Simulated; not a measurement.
Wanted: the native input for a run.

```yaml
Task: relaxation of cell and atoms
Functional: PBE
Potentials_or_basis: built-in PAW
Cutoff: "420 eV (not typed: the program's choice for these potentials)"
k_mesh: 5 × 5 × 5
Occupations: fermi-dirac, width 0.05 eV
Spin: no spin polarisation
Target_pressure: 5 GPa
Target_pressure_GPa: 5
```

Crystal: Al2O3.

```
Al O
1.0
     2.39880    1.38495    4.46271
    -2.39880    1.38495    4.46271
     0.00000   -2.76990    4.46271
Al O
4 6
Direct
  0.69320 0.69320 0.69320
  0.30680 0.30680 0.30680
  0.50000 0.50000 0.50000
  0.00000 0.00000 0.00000
  0.10797 0.39604 0.72036
  0.27964 0.89203 0.60396
  0.60396 0.27964 0.89203
  0.39604 0.72036 0.10797
  0.72036 0.10797 0.39604
  0.89203 0.60396 0.27964
```

Measurements of this composition are mostly on another form, of space group No. 167.

The input as run:

input.yaml

```yaml
crystal:
  lattice:
    - [2.3988000139, 1.3849478338, 4.4627087]
    - [-2.3988000139, 1.3849478338, 4.4627087]
    - [0.0, -2.7698956675, 4.4627087]
  atoms:
    - { symbol: Al, position: [0.69319815, 0.69319815, 0.69319815] }
    - { symbol: Al, position: [0.30680185, 0.30680185, 0.30680185] }
    - { symbol: Al, position: [0.5, 0.5, 0.5] }
    - { symbol: Al, position: [0.0, 0.0, 0.0] }
    - { symbol: O, position: [0.10797252, 0.39603771, 0.72036147] }
    - { symbol: O, position: [0.27963853, 0.89202748, 0.60396229] }
    - { symbol: O, position: [0.60396229, 0.27963853, 0.89202748] }
    - { symbol: O, position: [0.39603771, 0.72036147, 0.10797252] }
    - { symbol: O, position: [0.72036147, 0.10797252, 0.39603771] }
    - { symbol: O, position: [0.89202748, 0.60396229, 0.27963853] }
hamiltonian:
  xc: pbe
  pseudopotentials: { kind: paw }
kpoints:
  mp_grid: { grid: [5, 5, 5] }
scf:
  occupations: { method: fermi_dirac, width: 0.05 }
output:
  forces: true
  stress: true
  eigenvalues: true
relax:
  f_tol: 0.01
  max_steps: 40
  cell: { stress_tol: 0.05, p_target: 5.0 }
```

Potentials or basis: built-in PAW.

Launch:

```console
$ dft run input.yaml --threads 4 --pin off --max-ram 11264MiB --backend cpu --events-out ev --progress --plain --runs-dir out
```

It gave:

* Relaxed volume: 8.98 Å³/atom
* Relaxed cell: a = 5.266 Å, b = 5.266 Å, c = 5.266 Å, α = 54.42°, β = 54.42°, γ = 54.42°
* Space group after relaxing (to 0.05 Å): R-3 (No. 148)
* Energy change on relaxing (the enthalpy is what falls): -4.1 meV/atom
* Ionic steps: 9
* Pressure after relaxing: 5.0 GPa
* Band gap on the k mesh: 5.93 eV, indirect (least direct gap 5.95 eV)

Caveat: odd divisions of the mesh miss points on the zone boundary, where band edges often lie, so the gap on the mesh can be too wide; the plane-wave basis is chosen anew once the cell has moved, so the energies of steps on either side of that aren't comparable; the pressure holds a Pulay correction of +0.8 GPa for the finite cutoff.

Wall time 5.2 s on 4 threads of Intel(R) Xeon(R) 6975P-C (Granite Rapids), on a shared host, peak memory 0.46 GiB.
